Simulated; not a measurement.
# Compressing CaPd$_{2}$Ge$_{2}$: a fit and a missing row

CaPd$_{2}$Ge$_{2}$, I4/mmm, a = 4.357 Å, c = 10.168 Å. The structure is a Materials Project entry; whether it is the stable form wasn't checked. The program: PBE, PAW, 420 eV, Γ-centred 12×12×12 mesh on 5 atoms, Gaussian smearing 0.10 eV; no spin polarisation. Shape and atoms are relaxed at each volume; pressure is positive in compression.

| V (Å³/atom) | P (GPa) |
| --- | --- |
| 16.985 | ? |
| 17.564 | 9.99 |
| 18.143 | 6.10 |
| 18.722 | 2.80 |
| 19.301 | 0.00 |
| 19.880 | -2.32 |
| 20.459 | -4.24 |
| 21.231 | -6.27 |

Q: Take V0 = 19.301 Å³/atom, fit the third-order Birch–Murnaghan form to the other rows, and predict the missing pressure.

A: With the Eulerian strain f = ½[(V0/V)^(2/3) − 1] and y = P/[3f(1 + 2f)^(5/2)], the form is the line y = B0 + 1.5 B0 (B0′ − 4) f. Rows (f, y): 0.03244, 87.7; 0.02106, 87.1; 0.01026, 86.5; -0.00976, 83.2; -0.01905, 81.8; -0.03078, 79.6. Means f = 0.0006950, y = 84.317; Σ(Δf)² = 0.003004, ΣΔfΔy = 0.3948; the slope is their ratio. y = 84.23 + 131.4 f GPa, so B0 = 84.2 GPa and B0′ = 4 + 2 × (131.4)/(3 × 84.23) = 5.04. At V = 16.985, f = 0.04448, y = 90.07 and P = 14.87 GPa. The run gave 14.56 GPa, so the fit is 0.31 GPa too high, 1.5 % of the span of the series, against an rms of 0.04 GPa on the fitted rows. The row lies outside the fitted range. The points of y bend away from a line: a fourth-order term fitted to them gives P = 14.55 GPa at this row's volume (the line 14.87, the run 14.56).

Cost: 8 runs of about 23 core-minutes in all, on Arm Neoverse V1 (shared hosts).